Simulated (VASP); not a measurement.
The system is AlH3.

```xyz
16
Lattice="0.0000 4.4894 4.4894 4.4894 0.0000 4.4894 4.4894 4.4894 0.0000" Properties=species:S:1:pos:R:3 pbc="T T T"
Al    5.6117    3.3670    3.3670
Al    3.3670    5.6117    3.3670
Al    3.3670    3.3670    5.6117
Al    5.6117    5.6117    5.6117
H     4.4894    4.4894    2.7393
H     4.4894    4.4894    6.2394
H     4.4894    2.7393    4.4894
H     4.4894    6.2394    4.4894
H     2.7393    4.4894    4.4894
H     6.2394    4.4894    4.4894
H     6.7340    6.7340    8.4841
H     6.7340    6.7340    4.9840
H     6.7340    8.4841    6.7340
H     6.7340    4.9840    6.7340
H     8.4841    6.7340    6.7340
H     4.9840    6.7340    6.7340
```

The cell comes from a database or a generator and needn't be the stable form of this composition.

Base run:

```yaml
Program: VASP 6.6.1
Functional: r2SCAN
Potentials_or_basis: VASP PAW PBE potentials, release 64 (Al, H)
Cutoff: 520 eV
k_mesh: 6 × 6 × 6
Occupations: fermi-dirac, width 0.02 eV
Spin: no spin polarisation
```

Its results: band gap on the k mesh 3.86 eV, indirect (least direct gap 4.01 eV); pressure -0.1 GPa; largest force 0.016 eV/Å.

Problem. The run is repeated on the same cell with these changes: functional from r2SCAN to PBE. What comes out?

Solution. Band gap on the k mesh 3.23 eV, indirect (least direct gap 3.54 eV); pressure 1.5 GPa; largest force 0.081 eV/Å.

r2SCAN gives the wider gap, since meta-GGAs in the generalised Kohn-Sham scheme recover part of the derivative discontinuity.

Caveats: the PAW data sets were made with another functional, which shifts forces and pressure a little (some runs).

A k mesh can miss the band edges.

Cost: of two timed runs behind this (inputs of 16 atoms), the shorter took 2.1 min of wall time and the longer 5.9 min, on one MPI rank of Intel Xeon 6975P-C (Granite Rapids). Launch command: `mpirun -np 1 vasp_std > vasp.out`. The hosts were shared, so the times are rough.
